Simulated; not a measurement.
Theory: DFT, r2SCAN, PAW with the program's default frozen-core files, scalar-relativistic.

Fixed geometries (conventional cell, sites, source; prototypes and MP cells may be hypothetical) and settings:

BaS: Fm-3m, a = 6.45 Å, b = 6.45 Å, c = 6.45 Å, α = 90.00°, β = 90.00°, γ = 90.00°; Ba 4a (0.000 0.000 0.000), S 4b (0.500 0.000 0.000); MP-relaxed cell mp-1500; 7×7×7 k mesh, smearing 0.02 eV, no spin
NbInS2: P-6m2, a = 3.38 Å, b = 3.38 Å, c = 8.20 Å, α = 90.00°, β = 90.00°, γ = 120.00°; Nb 1b (0.000 0.000 0.500), In 1a (0.000 0.000 0.000), S 2h (0.333 0.667 0.691); MP-relaxed cell mp-20621; 14×14×5 k mesh, smearing 0.05 eV, no spin
CdS: Fm-3m, a = 5.51 Å, b = 5.51 Å, c = 5.51 Å, α = 90.00°, β = 90.00°, γ = 90.00°; Cd 4a (0.000 0.000 0.000), S 4b (0.500 0.000 0.000); MP-relaxed cell mp-370; 9×9×9 k mesh, smearing 0.02 eV, no spin
TaInS2: P-6m2, a = 3.32 Å, b = 3.32 Å, c = 8.83 Å, α = 90.00°, β = 90.00°, γ = 120.00°; Ta 1b (0.000 0.000 0.500), In 1e (0.667 0.333 0.000), S 2i (0.667 0.333 0.676); MP-relaxed cell mp-22332; 14×14×5 k mesh, smearing 0.05 eV, no spin
YbS: Fm-3m, a = 5.66 Å, b = 5.66 Å, c = 5.66 Å, α = 90.00°, β = 90.00°, γ = 90.00°; Yb 4b (0.500 0.000 0.000), S 4a (0.000 0.000 0.000); MP-relaxed cell mp-1820; 9×9×9 k mesh, smearing 0.02 eV, no spin

Semilocal functionals without a Hubbard term describe localised f shells poorly; where the shell is localised, the real material differs.

Semilocal functionals give too small gaps and can close them; gaps under 0.4 eV may also close off the mesh.

Spin–orbit coupling is left out, though it moves levels of the heavy atoms by tenths of an eV or more.

The table gives the Bader charge on S.

```json
{"compound": "BaS (Fm-3m)", "charge": "-1.48 e", "gap": "2.60 eV"}
{"compound": "NbInS2 (P-6m2)", "charge": "-1.05 e", "gap": "none"}
{"compound": "CdS (Fm-3m)", "charge": "-1.03 e", "gap": "0.75 eV"}
{"compound": "TaInS2 (P-6m2)", "charge": "-1.04 e", "gap": "none"}
{"compound": "YbS (Fm-3m)", "charge": "-1.54 e", "gap": "none"}
```

Time and hardware: 5 timed runs behind this (inputs of 2 to 4 atoms) needed 12 to 82 s of wall time each (median 20 s), on one thread (processor not recorded). The program was a development build.
